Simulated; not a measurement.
**Density of states of Te₂Pd**

```yaml
crystal:
  lattice:
    - [4.07009, 0.00000, 0.00000]
    - [-2.03504, 3.52480, 0.00000]
    - [0.00000, 0.00000, 5.23308]
  atoms:
    - { symbol: Te, position: [0.33333, 0.66667, 0.26109] }
    - { symbol: Te, position: [0.66667, 0.33333, 0.73891] }
    - { symbol: Pd, position: [0.00000, 0.00000, 0.00000] }
```

The cell is the one relaxed in the Materials Project (mp-782), not relaxed further here; entries there can be hypothetical.

Spin polarisation is left out, and whether a magnetic state lies lower isn't shown here.

Spin–orbit coupling is left out, though it moves levels of the heavy atoms by tenths of an eV or more.

Level of theory: DFT, PBE, all-electron LAPW, scalar-relativistic.

The runs use a Γ-centred 12×12×8 k mesh, Fermi–Dirac smearing of 0.05 eV, basis error target 1 meV/atom, no spin polarisation.

Where is the centre of the filled Pd 4d states between -14 eV and the top of the filled states?

-3.66 eV from the Fermi level.

Tabulate the density of states.

States per eV and cell, averaged over 0.6 eV, from -5.8 to 3.6 eV, with energies (bin centres) from the Fermi level; empty bins are left out. The partial columns, the largest 3 alone, are projections on Löwdin-orthogonalised atomic shells (those that the program's projection atoms carry: the occupied ones and, for some elements, an empty d or f shell; other empty shells have no column), summed over atoms of an element. Weights on diffuse s and p shells depend on that basis and aren't pure angular character.
```csv
E (eV),total,Te 5p,Pd 4d,Te 5s
-5.6,2.75,1.90,0.77,0.03
-5.0,3.23,1.66,1.51,0.03
-4.4,3.83,1.55,2.14,0.09
-3.8,4.36,1.23,2.93,0.14
-3.2,4.57,0.75,3.73,0.04
-2.6,3.76,1.55,2.07,0.06
-2.0,2.63,1.61,0.90,0.05
-1.4,2.25,1.62,0.48,0.07
-0.8,1.56,1.24,0.22,0.04
-0.2,1.10,0.79,0.22,0.05
0.4,1.87,1.32,0.40,0.06
1.0,1.73,1.29,0.32,0.04
1.6,2.27,1.79,0.36,0.02
2.2,0.62,0.50,0.09,0.00
3.4,0.02,0.00,0.00,0.00
```

Run time: the run behind this (3 atoms in its input) needed 1.7 min of wall time on one thread (processor not recorded). Command: `dft run input.yaml --threads 1 --pin off --max-ram 3072MiB --backend cpu --events-out ev --progress --plain --runs-dir out`. The program was a development build.
